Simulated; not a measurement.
Runs of the program on I. Symmetry: Cmce, No. 64, orthorhombic system. Conventional cell: a = 7.270 Å, b = 4.790 Å, c = 9.793 Å, α = 90.00°, β = 90.00°, γ = 90.00°. I (site symmetry m) has 1 I at 2.68 Å as nearest neighbours.

```tsv
task	level	cell	k mesh	cutoff (eV)	smearing	points for each segment of the path	gap on the mesh (eV)	pressure (GPa)	relaxed volume (Å³/atom)	largest force (eV/Å)
relaxation of cell and atoms	revPBE	relaxed	7 × 7 × 3	420	fermi-dirac 0.05 eV	-	(a)	0.0	72.09	-
single point	PBE	as given	7 × 7 × 3	420	gaussian 0.014 eV	-	1.33	1.8	-	0.86
single point	PBE	as given	7 × 7 × 3	420	gaussian 0.012 eV	-	1.33	1.8	-	0.86
band structure	HF	as given	4 × 4 × 2	420	fermi-dirac 0.05 eV	4	(c)	3.7	-	(d)
band structure	r2SCAN50	as given	4 × 4 × 2	500	fermi-dirac 0.05 eV	4	4.53	(b)	-	0.27
single point	PBE	as given	7 × 7 × 3	420	gaussian 0.015 eV	-	1.33	1.8	-	0.86
relaxation of cell and atoms	BLYP	relaxed	7 × 7 × 3	420	fermi-dirac 0.05 eV	-	1.06	0.0	79.82	-
band structure	revPBE	as given	7 × 7 × 3	420	fermi-dirac 0.05 eV	14	1.36	2.8	-	0.85
```

Alike in all rows: potentials or basis built-in PAW; no spin polarisation.

**Question.** Estimate the missing entries.

**Answer.** (a) 1.18; (b) 0.1; (c) 8.19; (d) 0.53.

Caveats: spin-orbit coupling is left out, which moves the levels of the heavy elements; odd divisions of the mesh miss points on the zone boundary, where band edges often lie, so the gap on the mesh can be too wide (some runs); the PAW data sets come from PBE, with cores solved anew for the run's functional, which leaves a small shift of forces and pressure (some runs); the volume moved by over 15 % (some runs); the plane-wave basis is chosen anew once the cell has moved, so the energies of steps on either side of that aren't comparable (some runs); the thresholds are loose for stress (some runs); the volume moved by +69 % from the deposited cell, more than functionals usually miss (some runs).

A k mesh can miss the band edges, and the runs leave out spin-orbit coupling on I.

Wall times with 4 atoms in the input: PBE single point (3 runs), 2 to 3 s each; revPBE band structure, 11 s; revPBE cell relaxation, 61 s; BLYP cell relaxation, 70 s; HF band structure, 11 min; r2SCAN50 band structure, 15 min. They ran on 2 threads of AMD EPYC 9R45 (Zen 5) or Intel Xeon Platinum 8259CL (Skylake/Cascade Lake). Launch command: `dft run input.yaml --threads 2 --pin off --max-ram 5632MiB --backend cpu --events-out ev --progress --plain --runs-dir out`. This isn't a like-for-like benchmark. The hosts were shared, so the times are rough. The program was a development build.
